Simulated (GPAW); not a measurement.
Runs of GPAW 26.7.0 on HgTe (Coloradoite). It takes space group F-43m (No. 216, cubic). Conventional cell: a = 6.429 Å, b = 6.429 Å, c = 6.429 Å, α = 90.00°, β = 90.00°, γ = 90.00°. Around Hg (site symmetry -43m) lie 4 Te at 2.78 Å. Around Te (site symmetry -43m) lie 4 Hg at 2.78 Å. 

| task | level | potentials or basis | spin | cell | k mesh | band path | band points | spin axis theta (degrees) | spin axis phi (degrees) | soc after scf | gap on the mesh (eV) | pressure (GPa) | relaxed volume (Å³/atom) |
| --- | --- | --- | --- | --- | --- | --- | --- | --- | --- | --- | --- | --- | --- |
| relaxation of cell and atoms | PBEsol | PAW data sets generated in the run's folder for this functional, pw | off | relaxed | 7 × 7 × 7 | - | - | - | - | - | none | 0.1 | (a) |
| band structure | OLYP | PAW data sets generated in the run's folder for this functional, pw | SOC, no magnetisation | as given | 6 × 6 × 6 | GXWKGLUWLK,UX | 60 | 90 | 0 | second variation | - | 6.1 | - |
| relaxation of cell and atoms | PBEsol+D3(BJ) | PAW data sets generated in the run's folder for this functional, pw | off | relaxed | 7 × 7 × 7 | - | - | - | - | - | none | 0.0 | - |
| relaxation of cell and atoms | PBEsol+D3(BJ)+ATM | PAW data sets generated in the run's folder for this functional, pw | off | relaxed | 7 × 7 × 7 | - | - | - | - | - | none | 0.0 | 33.36 |
| band structure | PBEsol | PAW data sets generated in the run's folder for this functional, pw | SOC, no magnetisation | as given | 6 × 6 × 6 | GXWKGLUWLK,UX | 60 | 0 | 0 | second variation | - | (b) | - |
| relaxation of cell and atoms | PBEsol+D4 | PAW data sets generated in the run's folder for this functional, pw | off | relaxed | 7 × 7 × 7 | - | - | - | - | - | none | 0.0 | 33.68 |
| relaxation of cell and atoms | PBEsol+D3 | PAW data sets generated in the run's folder for this functional, pw | off | relaxed | 7 × 7 × 7 | - | - | - | - | - | none | 0.0 | 33.33 |

Alike in all rows: cutoff (eV) 600; smearing fermi-dirac 0.05 eV.

Estimate the missing entries.

(a) 34.42; (b) 1.8.

Caveats: the real-space grid changes only in steps as the cell moves (some runs); pairwise dispersion overbinds metals, which lowers pressure and volume (some runs); spin-orbit coupling was added after a scalar SCF, so levels and gaps hold it while energy, forces, pressure and moments don't (some runs); this program's spin-orbit splittings come out too wide for heavy elements (some runs); the relaxation stopped at its first step, so nothing moved (some runs).

A k mesh can miss the band edges, and rows without SOC leave out spin-orbit coupling on Hg, Te.

A gap of «none» marks a metal or a gap under the smearing width.

Runs at the PBE level aren't shown here.

Timing: 7 timed runs behind this (inputs of 2 atoms) needed 21 to 83 s of wall time each (median 43 s), on one thread of Arm Neoverse V2 or Intel Xeon Platinum 8581C (Emerald Rapids). Among them: PBEsol+D3(BJ) cell relaxation, 21 s; PBEsol band structure, 40 s; PBEsol+D3 cell relaxation, 41 s; OLYP band structure, 46 s; PBEsol cell relaxation, 48 s; PBEsol+D4 cell relaxation, 83 s. This isn't a like-for-like benchmark. The hosts were shared with other jobs.
